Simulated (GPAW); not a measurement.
# AlAs (P1) in GPAW: convergence with basis set

Aim: find how far basis set must go before the results for AlAs settle, at PBE. This setting moves, with any that are tied to it; all else stays.

All numbers are computed with GPAW 26.7.0; they aren't measurements. Logs are shortened: lines on timing, memory, paths and dates and some standing lists are left out, and cuts for length are marked. The log counts tension as positive stress, the text compression.

### Step 1. The cell of the first run

The typed cell holds 2 atoms: a = 4.003 Å, b = 4.003 Å, c = 4.003 Å, α = 60.00°, β = 60.00°, γ = 60.00°.

The cell isn't the ideal one: atoms moved at random, drawn with an rms of 0.15 Å.

### Step 2. With basis set lcao:sz(dzp)

Input file run.py:

```python
from ase import Atoms
from ase.dft.bandgap import bandgap
from ase.io import write
from gpaw import GPAW

atoms = Atoms(['As', 'Al'],
              cell=[[0.0, 2.8304, 2.8304],
                    [2.8304, 0.0, 2.8304],
                    [2.8304, 2.8304, 0.0]],
              scaled_positions=[[0.784934, 0.729287, 0.751575],
                                [-0.049046, 0.050645, 0.00243]],
              pbc=True)

calc = GPAW(mode='lcao',
            h=0.16,
            basis='sz(dzp)',
            xc='PBE',
            kpts={'size': (5, 5, 5), 'gamma': True},
            occupations={'name': 'fermi-dirac', 'width': 0.05},
            convergence={'density': 1e-05, 'energy': 1e-05},
            maxiter=100,
            txt='gpaw.txt')
atoms.calc = calc
energy = atoms.get_potential_energy()
forces = atoms.get_forces()
calc.write('gs.gpw')
write('result.traj', atoms)
print(f'Energy: {energy:.6f} eV')
print('Forces (eV/A):')
print(forces.round(4))
print('Fermi level:', round(calc.get_fermi_level(), 4), 'eV')
print(f'Gap: {bandgap(calc)[0]:.4f} eV, direct: {bandgap(calc, direct=True)[0]:.4f} eV')
```

Potentials or basis: GPAW PAW data sets (gpaw-data 1.2.1), lcao:sz(dzp).

Command:

```bash
$ OMP_NUM_THREADS=1 python run.py
```

Run time: 35 s. Hardware: 1 thread of Arm Neoverse V2, shared host; peak memory 0.16 GiB.

Results:

* Free energy: -7.7481 eV
* Largest force: 3.629 eV/Å
* Band gap on the k mesh: 0.85 eV, direct

### Step 3. With basis set lcao:szp(dzp)

Changes to run.py since step 2:

```diff
@@ -15,3 +15,3 @@
             h=0.16,
-            basis='sz(dzp)',
+            basis='szp(dzp)',
             xc='PBE',
```

Potentials or basis: GPAW PAW data sets (gpaw-data 1.2.1), lcao:szp(dzp).

Command:

```bash
$ OMP_NUM_THREADS=1 python run.py
```

It took 2.5 min on 1 thread of Arm Neoverse V2, shared host; peak memory 0.17 GiB.

Results:

```yaml
Free_energy: -8.3536 eV
Largest_force: 3.240 eV/Å
Band_gap_on_the_k_mesh: 0.76 eV, indirect (least direct gap 1.23 eV)
```

### Step 4. With basis set lcao:dz(dzp)

Changes to run.py since step 3:

```diff
@@ -15,3 +15,3 @@
             h=0.16,
-            basis='szp(dzp)',
+            basis='dz(dzp)',
             xc='PBE',
```

Potentials or basis: GPAW PAW data sets (gpaw-data 1.2.1), lcao:dz(dzp).

Command:

```bash
$ OMP_NUM_THREADS=1 python run.py
```

Run time: 55 s. Hardware: 1 thread of Arm Neoverse V2, shared host; peak memory 0.16 GiB.

Results:

* Free energy: -8.1746 eV
* Largest force: 3.188 eV/Å
* Band gap on the k mesh: 0.89 eV, indirect (least direct gap 1.07 eV)

### Step 5. With basis set lcao:dzp

Changes to run.py since step 4:

```diff
@@ -15,3 +15,3 @@
             h=0.16,
-            basis='dz(dzp)',
+            basis='dzp',
             xc='PBE',
```

Potentials or basis: GPAW PAW data sets (gpaw-data 1.2.1), lcao:dzp.

Command:

```bash
$ OMP_NUM_THREADS=1 python run.py
```

Run time: 3 min. Hardware: 1 thread of Arm Neoverse V2, shared host; peak memory 0.18 GiB.

The run converged. Its results:

```
Free energy            : -8.6801 eV
Largest force          : 3.117 eV/Å
Band gap on the k mesh : 0.68 eV, indirect (least direct gap 1.28 eV)
```

### Step 6. With basis set fd

Changes to run.py since step 5:

```diff
@@ -13,5 +13,4 @@
 
-calc = GPAW(mode='lcao',
+calc = GPAW(mode='fd',
             h=0.16,
-            basis='dzp',
             xc='PBE',
@@ -19,2 +18,3 @@
             occupations={'name': 'fermi-dirac', 'width': 0.05},
+            nbands=11,
             convergence={'density': 1e-05, 'energy': 1e-05},
```

Potentials or basis: GPAW PAW data sets (gpaw-data 1.2.1), fd.

Command:

```bash
$ OMP_NUM_THREADS=1 python run.py
```

It took 34 s on 1 thread of Arm Neoverse V2, shared host; peak memory 0.29 GiB.

It converged, with:

- Free energy: -8.8778 eV
- Largest force: 2.965 eV/Å
- Band gap on the k mesh: 0.69 eV, indirect (least direct gap 1.30 eV)

### Step 7. With basis set pw

Changes to run.py since step 6:

```diff
@@ -3,3 +3,4 @@
 from ase.io import write
-from gpaw import GPAW
+from ase.units import GPa
+from gpaw import GPAW, PW
 
@@ -13,4 +14,3 @@
 
-calc = GPAW(mode='fd',
-            h=0.16,
+calc = GPAW(mode=PW(600),
             xc='PBE',
@@ -25,2 +25,3 @@
 forces = atoms.get_forces()
+stress = atoms.get_stress()
 calc.write('gs.gpw')
@@ -30,2 +31,3 @@
 print(forces.round(4))
+print('Stress (GPa):', (stress / GPa).round(3))
 print('Fermi level:', round(calc.get_fermi_level(), 4), 'eV')
```

Potentials or basis: GPAW PAW data sets (gpaw-data 1.2.1), pw.

Command:

```bash
$ OMP_NUM_THREADS=1 python run.py
```

gpaw.txt:

```text
__  _  _
 | _ |_)|_||  |
 |__||  | ||/\| - 26.7.0

Input parameters:
  mode=PW(ecut=600.0),
  convergence={'density': 1e-05, 'energy': 1e-05},
  kpts=MonkhorstPack(size=(5, 5, 5), gamma=True),
  maxiter=100,
  nbands=11,
  occupations=Occupations(name='fermi-dirac', width=0.05),
  xc=XC(name='PBE')

Diagonalizing LCAO Hamiltonian
Converting LCAO to pw mode

                    As

       Al

Atoms  # Å, Bohr magnetons
|   | symbol |        x |         y |        z |    initial magnetic moments |
|---|--------|----------|-----------|----------|-----------------------------|
| 0 |     As | 4.191432 |  4.348935 | 4.285851 | ( 0.0000,  0.0000,  0.0000) |
| 1 |     Al | 0.150223 | -0.131942 | 0.004526 | ( 0.0000,  0.0000,  0.0000) |

Unit cell  # Å
| periodic |        x |        y |        z |  lengths |    angles |
|----------|----------|----------|----------|----------|-----------|
|      yes | 0.000000 | 2.830400 | 2.830400 | 4.002790 | 60.000000 |
|      yes | 2.830400 | 0.000000 | 2.830400 | 4.002790 | 60.000000 |
|      yes | 2.830400 | 2.830400 | 0.000000 | 4.002790 | 60.000000 |

Number of symmetries: 1
Symmetry operations  # r_c * U_cc + t_c -> r_c
|   | kind |            matrix            |
|---|------|------------------------------|
| 0 |  E   |  1, 0, 0,  0, 1, 0,  0, 0, 1 |

BZ-sampling:
  Number of BZ points: 125
  Number of IBZ points: 63

  Monkhorst-Pack size: [5, 5, 5]
  Monkhorst-Pack shift: [0, 0, 0]

K-points  # in reciprocal-cell coordinates
|     |                                coordinates |     weight |
|-----|--------------------------------------------|------------|
|   0 | (  0.00000000,   0.00000000,   0.00000000) | 0.00800000 |
|   1 | (  0.00000000,   0.00000000,   0.20000000) | 0.01600000 |
|   2 | (  0.00000000,   0.00000000,   0.40000000) | 0.01600000 |
|   3 | (  0.00000000,   0.20000000,  -0.40000000) | 0.01600000 |
|   4 | (  0.00000000,   0.20000000,  -0.20000000) | 0.01600000 |
|   5 | (  0.00000000,   0.20000000,   0.00000000) | 0.01600000 |
|   6 | (  0.00000000,   0.20000000,   0.20000000) | 0.01600000 |
|   7 | (  0.00000000,   0.20000000,   0.40000000) | 0.01600000 |
|   8 | (  0.00000000,   0.40000000,  -0.40000000) | 0.01600000 |
|   9 | (  0.00000000,   0.40000000,  -0.20000000) | 0.01600000 |
| ... |                                            |            |
|  62 | (  0.40000000,   0.40000000,   0.40000000) | 0.01600000 |

Plane wave coefficients: 1528
Cutoff: 600.0 eV

Spin-components: 1 (collinear spins)
Bands:           11
Projectors:      10
Spin-degeneracy: 2
Datatype:        complex128

Parallelization:
  kpt:    1
  domain: 1
  band:   1

Density:
  Valence electrons: 8.0
  Components: 1
  Grid points: [24 24 24]
  Charge: 0.0  # |e|

Potential:
  Grid points: [24 24 24]

species:
  As:
    name:    Arsenic
    Z:       33.0
    valence: 5
    core:    28
    charge:  0.0  # [|e|]
    compensation charges:
      type: gauss
      rc: 0.33  # [Å]
      lmax: 2
    cutoffs:
      filter: 1.87  # [Å]
      core: 2.96  # [Å]
    projectors
    | kind |    occ | energy [eV] | rcut [Å] |
    |------|--------|-------------|----------|
    |   4s |  2.000 |     -14.487 |    1.058 |
    |   4p |  3.000 |      -5.196 |    1.058 |
    |    s |        |      12.725 |    1.058 |
    |    p |        |      22.016 |    1.058 |
    |    d |        |       0.000 |    1.058 |

    Using partial waves for As as LCAO basis

  Al:
    name:    Aluminium
    Z:       13.0
    valence: 3
    core:    10
    charge:  0.0  # [|e|]
    compensation charges:
      type: gauss
      rc: 0.34  # [Å]
      lmax: 2
    cutoffs:
      filter: 1.91  # [Å]
      core: 2.36  # [Å]
    projectors
    | kind |    occ | energy [eV] | rcut [Å] |
    |------|--------|-------------|----------|
    |   3s |  2.000 |      -7.753 |    1.085 |
    |   3p |  1.000 |      -2.712 |    1.085 |
    |    s |        |      19.459 |    1.085 |
    |    p |        |      24.499 |    1.085 |
    |    d |        |       0.000 |    1.085 |

    Using partial waves for Al as LCAO basis

Reference energy: -68106.396865  # eV

eigensolver:
  PPCG
  Converge bands: occupied
  niter=2

density mixing:
  MSR1-Mixer
  Pratt-step length: 0.05
  Maximum mixing coefficient: 0.75
  Old densities: 10
  SVD Regularization: 0.005
  Good broyden scale: 1.0
  Trust region scale: 1.0
  Backstep threshold: 4.0
  History deletion threshold: 6.0
  Fourier metric: weight=20.0, sigma=0.015

occupation numbers:
  Fermi-Dirac:
    width: 0.0500  # eV

poisson solver:
  ecut: 4800.0  # eV

xc functional:
  name: PBE with 2 nearest neighbor stencil

convergence criteria:
- Maximum integral of absolute [dens]ity change: 1e-05 electrons / valence electron
- Maximum [total energy] change in last 3 cyles: 1e-05 eV / valence electron
- Maximum integral of absolute [eigenst]ate change: 4e-08 eV^2 / valence electron
maximum number of iterations: 100

SCF iterations
|iter     | |      energy | eigst |  dens |
|---------|-|-------------|-------|-------|
|iter:   1| |   -9.046365 | -0.39 |       |
|iter:   2| |   -9.014958 | -2.60 | -0.81 |
|iter:   3| |   -8.881136 | -1.97 | -0.84 |
|iter:   4| |   -8.882276 | -3.42 | -1.46 |
|iter:   5| |   -8.882514 | -4.46 | -1.98 |
|iter:   6| |   -8.882527 | -6.03 | -2.81 |
|iter:   7| |   -8.882528c| -7.63c| -3.69 |
|iter:   8| |   -8.882528c| -8.55c| -4.12 |
|iter:   9| |   -8.882528c| -8.91c| -5.14c|

Converged in 9 steps
Energy contributions relative to reference atoms: (reference = -68106.396865)

Energy contributions:
  Kinetic:          22.528421
  Coulomb:         -19.570737
  Zero:             -0.015277
  External:          0.000000
  Xc:              -11.824923
  Entropy:          -0.000023
  Spinorbit:         0.000000
  ----------------------------
  Free energy:      -8.882539
  Extrapolated:     -8.882528

dipole moment: (-5.890125, 3.297594, 3.675534)  # |e|*Ang

Fermi level: 5.343
Eigenvalues  # (at kpt = [0.000, 0.000, 0.000])
| band index |      eig [eV] | occ [0-2] |
|------------|---------------|-----------|
|          0 |        -7.599 |     2.000 |
|          1 |         3.478 |     2.000 |
|          2 |         4.267 |     2.000 |
|          3 |         5.026 |     1.996 |
|          4 |         6.329 |     0.000 |
|          5 |         8.472 |     0.000 |
|          6 |         8.497 |     0.000 |
|          7 |         9.085 |     0.000 |
|          8 |        13.006 |     0.000 |
|          9 |        13.342 |     0.000 |
|         10 |        13.517 |     0.000 |

Gap: 0.693 eV
Transition (v -> c):
  (s=0, k=0, n=3, [0.00, 0.00, 0.00]) -> (s=0, k=52, n=4, [0.40, 0.00, 0.40])
Direct/indirect transitions are different
Direct gap: 1.303 eV
Transition at: (s=0, k=0, n=3, [0.00, 0.00, 0.00])

Forces  # eV/Ang
|        x |        y |        z |
|----------|----------|----------|
|  1.83421 | -2.10740 |  0.97518 |  # As   0
| -1.83421 |  2.10740 | -0.97518 |  # Al   1

Stress tensor  # eV/Ang^3
|         x |         y |         z |
|-----------|-----------|-----------|
| -0.031059 |  0.013076 | -0.043692 |
|  0.013076 | -0.027377 |  0.037608 |
| -0.043692 |  0.037608 | -0.044309 |

# Writing to gs.gpw (mode='')
```

Run time: 17 s. Hardware: 1 thread of Arm Neoverse V2, shared host; peak memory 0.17 GiB.

Results:

- Free energy: -8.8825 eV
- Pressure: 5.5 GPa
- Largest force: 2.959 eV/Å
- Band gap on the k mesh: 0.69 eV, indirect (least direct gap 1.30 eV)

### Step 8. The series at a glance

```tsv
basis set	energy less the tightest run, at zero smearing (meV/atom)	largest force (eV/Å)	gap on the mesh (eV)	SCF cycles	CPU time (s)	peak memory (GiB)
lcao:sz(dzp)	567.20	3.629	0.850	8	35	0.16
lcao:szp(dzp)	264.45	3.240	0.762	9	150	0.17
lcao:dz(dzp)	353.96	3.188	0.888	9	55	0.16
lcao:dzp	101.22	3.117	0.684	9	180	0.18
fd	2.36	2.965	0.693	10	34	0.29
pw	0.00	2.959	0.693	9	17	0.17
```

Against the tightest run, the gap on the mesh stays within 0.01 eV from lcao:dzp on. Not settled before the last step: the energy (to 1 meV/atom), the largest force (to 0.005 eV/Å). The tightest run that finished is the yardstick and may itself not be fully converged.

Caveats: an odd mesh through Γ misses points on the zone boundary, where band edges often lie.
